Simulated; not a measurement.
# CuNi: how the settings move a single-point run

Aim: see which settings change the result for CuNi, by how much, and at what cost.

Method: reference: DFT, PBE, PAW with the program's default frozen-core files, scalar-relativistic.

## (1) The system as given

It takes space group R-3m (No. 166, trigonal). The conventional cell has a = 2.356 Å, b = 2.356 Å, c = 11.616 Å, α = 90.00°, β = 90.00°, γ = 120.00°. Cu (site symmetry -3m) has 6 Cu at 2.36 Å and 6 Ni at 2.37 Å as nearest neighbours. Ni (site symmetry -3m) has 6 Ni at 2.36 Å and 6 Cu at 2.37 Å as nearest neighbours.

Coordinates:

```
CELL_PARAMETERS angstrom
1.17824 0.68026 3.87188
-1.17824 0.68026 3.87188
0.00000 -1.36051 3.87188
ATOMIC_POSITIONS crystal
Cu 0.00000 0.00000 0.00000
Ni 0.50000 0.50000 0.50000
```

## (2) Reference

Input file input.yaml:

```yaml
crystal:
  lattice:
    - [1.1782364263, 0.6802551179, 3.8718842627]
    - [-1.1782364263, 0.6802551179, 3.8718842627]
    - [0.0, -1.3605102358, 3.8718842627]
  atoms:
    - { symbol: Cu, position: [0.0, 0.0, 0.0], spin: 0.7 }
    - { symbol: Ni, position: [0.5, 0.5, 0.5], spin: 1.5 }
magnetization:
  spin_polarized: true
kpoints:
  mp_grid: { grid: [15, 15, 15] }
scf:
  occupations: { method: fermi_dirac, width: 0.05 }
  lower_state_search: "off"
hamiltonian:
  xc: pbe
  pseudopotentials: { kind: paw }
output:
  forces: true
  stress: true
  eigenvalues: true
  populations: true
```

Command:

```bash
dft run input.yaml --threads 1 --pin off --max-ram 3072MiB --backend cpu --events-out ev --progress --plain --runs-dir out
```

From the output:

```text
[...]
Basis set: ecut = 420 eV, 349 PW (Γ), FFT grids on a1−a3, a2−a3, a3, exchange–correlation on 32×32×60 points (8 copies of the dense FFT grid, shifted against one another)
[...]
Magnetic group: BNS 166.97 (UNI 1327), of the structure as read, at distance tolerance 2.7e-5 Å
k-points: 344 of 3375
[...]
SCF iter   1: F=—  HF=-12469.378218 eV  |F-HF|=—  |Δ(HF+E_count)|=         —  Δρ=3.91e-1 (↑2.96e-1 ↓3.91e-1)  dr2=6.47e1  dr2_m=3.50e0  M=0.584 μB ∫|m|=0.658 μB  β_m=0.30  ethr=3.10e-3  ⟨swp⟩=5.3  Hψ=64103  notcnv=0
preconditioner: auto → none  [metal: Δε(μ)=0.003 eV  Ē_g=13.601 eV  σ=0.050 eV  W_gap=0.02  n_scr=2 (ndim 8)  ℏωp=39.4 eV  f_vac=0.000  D(μ)=2.31/eV (n_scr^D=28)  sad-step TF]
SCF iter   2: F=—  HF=-12466.771579 eV  |F-HF|=—  |Δ(HF+E_count)|=    2.61e0  Δρ=1.89e-1 (↑1.65e-1 ↓1.89e-1)  dr2=9.28e0  dr2_m=1.08e0  M=0.622 μB ∫|m|=0.718 μB  β_m=0.30  ethr=3.10e-3  ⟨swp⟩=3.8  Hψ=50004  notcnv=0  defer=415
[...]
SCF iter  21: F=-12464.309169 eV  HF=-12464.309169 eV  |F-HF|=7.19e-10  |Δ(HF+E_count)|=  8.09e-10  Δρ=1.71e-6 (↑1.12e-6 ↓1.71e-6)  dr2=9.09e-10  dr2_m=9.41e-11  M=-0.000 μB ∫|m|=0.000 μB  β_m=0.72  ethr=1.16e-11  ⟨swp⟩=1.8  Hψ=43439  notcnv=0
SCF iter  22: F=-12464.309169 eV  HF=-12464.309169 eV  |F-HF|=3.64e-12  |Δ(HF+E_count)|=  6.37e-11  Δρ=2.36e-7 (↑1.07e-7 ↓2.36e-7)  dr2=5.24e-12  dr2_m=3.63e-12  M=-0.000 μB ∫|m|=0.000 μB  ethr=2.46e-12  ⟨swp⟩=1.4  Hψ=36154  notcnv=0
[...]
SCF converged after 22 iterations
Magnetization: -0.0000 μB (18.5000 up, 18.5000 down)
[...]
Free energy (F): -12464.309169 eV
[...]
E sigma→0 (E₀):  -12464.303118 eV
[...]
Fermi energy:    22.041324 eV
[...]
  P = ⅓ Tr σ = 54.1528 GPa (541.528 kbar)
[...]
```

Run time: 46 s. Hardware: 1 thread of Arm Neoverse V1, shared host; peak memory 0.49 GiB.

## (3) Changed: starting moments

Changes to input.yaml since step 2:

```diff
@@ -6,6 +6,4 @@
   atoms:
-    - { symbol: Cu, position: [0.0, 0.0, 0.0], spin: 0.7 }
-    - { symbol: Ni, position: [0.5, 0.5, 0.5], spin: 1.5 }
-magnetization:
-  spin_polarized: true
+    - { symbol: Cu, position: [0.0, 0.0, 0.0], spin: 1.0 }
+    - { symbol: Ni, position: [0.5, 0.5, 0.5], spin: 1.0 }
 kpoints:
@@ -22,2 +20,7 @@
   eigenvalues: true
-  populations: true
+  write_density: true
+  write_potential: true
+  elf: true
+  volumetric_format: npy
+magnetization:
+  spin_polarized: true
```

Command:

```bash
dft run input.yaml --threads 1 --pin off --max-ram 3072MiB --backend cpu --events-out ev --progress --plain --runs-dir out
```

What it wrote, cut to the lines that bear on the results:

```text
[...]
Pseudopotentials: kind: paw
Pseudopotential: Cu, paw, valence charge 19, recommended cutoff 420 eV (normal)
Pseudopotential: Ni, paw, valence charge 18, recommended cutoff 420 eV (normal)
Functional definition: PBE
[...]
Crystal: 2 atoms, lattice volume = 18.620 Å³
Basis set: ecut = 420 eV, 349 PW (Γ), FFT grids on a1−a2, a2, −a2+a3, exchange–correlation on 32×60×32 points (8 copies of the dense FFT grid, shifted against one another)
Bands: 24, of which v1, the nominal top of the filled ones, is band 19 counted from 1 (18 counted from 0)
Symmetry: 12 space group operations
Space group: R-3m (ITA 166), of the structure as read, at distance tolerance 2.7e-5 Å
Magnetic group: BNS 166.97 (UNI 1327), of the structure as read, at distance tolerance 2.7e-5 Å
k-points: 344 of 3375
[...]
Starting moments: Σ|m| = 2 μB on 2 of 2 sites
[...]
SCF iter   1: F=—  HF=-12469.630630 eV  |F-HF|=—  |Δ(HF+E_count)|=         —  Δρ=3.57e-1 (↑3.05e-1 ↓3.57e-1)  dr2=6.54e1  dr2_m=1.61e0  M=0.778 μB ∫|m|=0.856 μB  β_m=0.30  ethr=3.10e-3  ⟨swp⟩=5.3  Hψ=64137  notcnv=0
[...]
spin-set hold released at iteration 7 (site moments contracting): the magnetisation degrees of freedom join the quasi-Newton model from the next iteration; the mixer history was flushed
[...]
SCF iter  21: F=-12464.309169 eV  HF=-12464.309169 eV  |F-HF|=2.00e-11  |Δ(HF+E_count)|=  2.36e-11  Δρ=2.44e-7 (↑1.94e-7 ↓2.44e-7)  dr2=1.64e-11  dr2_m=7.77e-13  M=0.000 μB ∫|m|=0.000 μB  ethr=1.00e-12  ⟨swp⟩=5.2  Hψ=83337  notcnv=0
WARN: the starting moments were not kept: the SCF closed with an absolute magnetisation of 1.3e-6 μB, where they sum to 2 μB in size (2 sites). That is at most 0.1 of that sum. Measured as dr2_m measures the in/out step, that magnetisation stands 4.1e-12 eV from none, at or under the [...]
SCF converged after 21 iterations
Magnetization: 0.0000 μB (18.5000 up, 18.5000 down)
Absolute magnetization: 0.0000 μB (∫|ρ↑−ρ↓|, with the PAW one-centre terms)
Spin contamination: 0.0000 ħ² per cell (⟨S²⟩ above its minimum at these occupations)
Per-site moments (μB) at R_I (Å): [(-1.1226867044447053e-7, 0.9720450517022672), (1.1629095409913384e-6, 0.9720450517022672)]
Free energy (F): -12464.309169 eV
[...]
E sigma→0 (E₀):  -12464.303118 eV
Entropy (-TS):   -0.012103 eV (-6.051 meV/atom)
Fermi energy:    22.041326 eV
[...]
--- Forces (eV/Å), atoms counted from 1 ---
  atom   1  Cu    -0.00000000     0.00000000    -0.00000000
  atom   2  Ni     0.00000000     0.00000000     0.00000000
[...]
--- Stress (GPa, compression-positive) ---
       54.075154      -0.000000      -0.000000
        0.000000      54.075154      -0.000000
       -0.000000      -0.000000      54.308065
  P = ⅓ Tr σ = 54.1528 GPa (541.528 kbar)
--- Band table (eV; the first three rows and the last of 688) ---
  k-point 0 ↑: bands = ["-90.8771", "-81.1212", "-48.2594", "-48.1374", "-48.1374", "-41.4342", "-41.4342", "-41.3824", "11.4446", "16.1418", "18.5987", "18.5987", "19.2231", "19.2670", "19.2670", "20.4639", "20.4639", "20.9851", "21.7432", "21.7432", "28.3679", "45.3773", "46.8773", "48.9746"]
[...]
```

It took 55 s on 1 thread of Arm Neoverse V1, shared host; peak memory 0.49 GiB.

With the changed spin start the energy stays within 0.5 meV/atom: no moment survives, so both runs end on the same non-magnetic state.

## (4) Side by side

| run | ending | energy change | pressure (GPa) | gap (eV) | force (eV/Å) | cycles | time |
| --- | --- | --- | --- | --- | --- | --- | --- |
| reference | converged | 0 | 54.2 | 0.00 | 0.00 | 22 | 46 s |
| 1: starting moments | converged | 0.0 meV/atom | 54.2 | 0.00 | 0.00 | 21 | 55 s |

Times don't compare one to one where runs were asked for different outputs or read a saved state (see the inputs); cycles may leave out searches for a lower state.

Residual by cycle in the longest SCF loop of each run; runs are numbered as in the table. The quantity is the density residual dr2, in eV.

| cycle | reference | run 1 |
| --- | --- | --- |
| 1 | 64.7 | 65.4 |
| 3 | 0.553 | 0.618 |
| 5 | 0.0351 | 0.0309 |
| 7 | 0.0301 | 0.0301 |
| 9 | 0.822 | 0.731 |
| 11 | 4.7e-4 | 2.7e-4 |
| 12 | 0.00463 | 4.7e-4 |
| 14 | 1.2e-4 | 4.7e-4 |
| 16 | 4.7e-6 | 4.8e-6 |
| 18 | 5.9e-7 | 3.1e-7 |
| 20 | 4.3e-9 | 3.2e-10 |
| 22 | 5.2e-12 | - |

**Reading.** With the changed spin start the energy stays within 0.5 meV/atom: no moment survives, so both runs end on the same non-magnetic state. The structure is not at rest: the sound run finds 54 GPa, so these are no properties of the relaxed crystal. 
